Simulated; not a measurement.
## Bands of SrHfO3

```
Sr Hf O
1.0
     4.06900    0.00000    0.00000
     0.00000    4.06900    0.00000
     0.00000    0.00000    4.06900
Sr Hf O
1 1 3
Direct
  0.00000 0.00000 0.00000
  0.50000 0.50000 0.50000
  0.50000 0.50000 0.00000
  0.00000 0.50000 0.50000
  0.50000 0.00000 0.50000
```

Atom numbers follow the list: Sr1, Hf2, O3, O4, O5.

The cell comes from COD entry 1010425, which wasn't checked; take it as a given geometry. It is an old determination, and later ones may differ.

No spin–orbit coupling, which matters for the heavy atoms here.

These are results of an electronic-structure code, DFT, PBE, all-electron LAPW, scalar-relativistic, not measurements.

The runs use a Γ-centred 6×6×6 k mesh, Fermi–Dirac smearing of 0.02 eV, basis error target 1 meV/atom, no spin polarisation.

Points in fractions of the reciprocal vectors of this cell: Γ (0, 0, 0), X (0, 0.5, 0), M (0.5, 0.5, 0), R (0.5, 0.5, 0.5). The path joins them by straight lines in the order Γ–X–M–Γ–R–X–R–M; legs that retrace an earlier one aren't tabulated. Energies are in eV from the top of the valence band.

Task: Metal or insulator at this level of theory?

Result: An insulator or semiconductor: gap 3.88 eV, indirect from R (0.5, 0.5, 0.5) to Γ.

Task: Tabulate bands 44 to 51, counted from the lowest band of the run, along the path.

Result: 
```
k (1/Å)  point  band 44  band 45  band 46  band 47  band 48  band 49  band 50  band 51
   0.00      Γ    -1.00    -1.00    -0.12    -0.12    -0.12     3.88     3.88     3.88
   0.19           -1.16    -1.11    -0.65    -0.17    -0.17     3.95     4.28     4.28
   0.39           -1.53    -1.53    -1.37    -0.25    -0.25     4.14     5.23     5.23
   0.58           -1.87    -1.87    -1.59    -0.30    -0.30     4.38     6.30     6.30
   0.77      X    -2.03    -2.03    -1.68    -0.32    -0.32     4.49     6.69     6.79
   0.97           -2.10    -1.85    -1.16    -0.77    -0.42     4.85     6.56     6.82
   1.16           -2.27    -1.66    -1.32    -0.60    -0.54     5.68     6.67     6.78
   1.35           -2.46    -1.48    -1.41    -0.72    -0.18     6.47     6.78     7.01
   1.54      M    -2.54    -1.41    -1.41    -0.75    -0.07     6.78     6.78     6.93
   1.82           -2.37    -1.55    -1.38    -0.69    -0.26     6.39     6.50     6.63
   2.09           -1.90    -1.53    -1.22    -0.64    -0.49     5.42     5.43     5.59
   2.36           -1.31    -0.99    -0.77    -0.55    -0.24     4.32     4.37     4.54
   2.64      Γ    -1.00    -1.00    -0.12    -0.12    -0.12     3.88     3.88     3.88
   2.97           -1.59    -0.95    -0.87    -0.58    -0.58     4.60     4.60     4.65
   3.30           -2.55    -2.47    -0.81    -0.81    -0.53     5.80     5.80     6.22
   3.64           -3.37    -3.37    -0.34    -0.34    -0.16     6.43     6.65     6.65
   3.97      R    -3.56    -3.56     0.00     0.00     0.00     6.37     6.37     6.37
   4.25           -3.47    -3.35    -0.29    -0.22    -0.10     6.44     6.56     6.72
   4.52           -2.60    -2.40    -0.81    -0.69    -0.44     6.18     6.59     7.12
   4.79           -2.00    -1.31    -1.07    -1.01    -0.73     5.14     6.58     6.66
   5.07      X    -2.03    -2.03    -1.68    -0.32    -0.32     4.49     6.69     6.79
   6.16      R    -3.56    -3.56     0.00     0.00     0.00     6.37     6.37     6.37
   6.35           -3.47    -3.47    -0.16    -0.16    -0.01     6.45     6.52     6.52
   6.54           -3.19    -2.55    -0.57    -0.57    -0.04     6.65     6.78     6.78
   6.74           -2.80    -1.32    -1.10    -1.10    -0.06     6.82     6.82     6.86
   6.93      M    -2.54    -1.41    -1.41    -0.75    -0.07     6.78     6.78     6.93
```

The run behind this (5 atoms in its input) took 35 s of wall time on 2 threads (processor not recorded). The program was a development build.
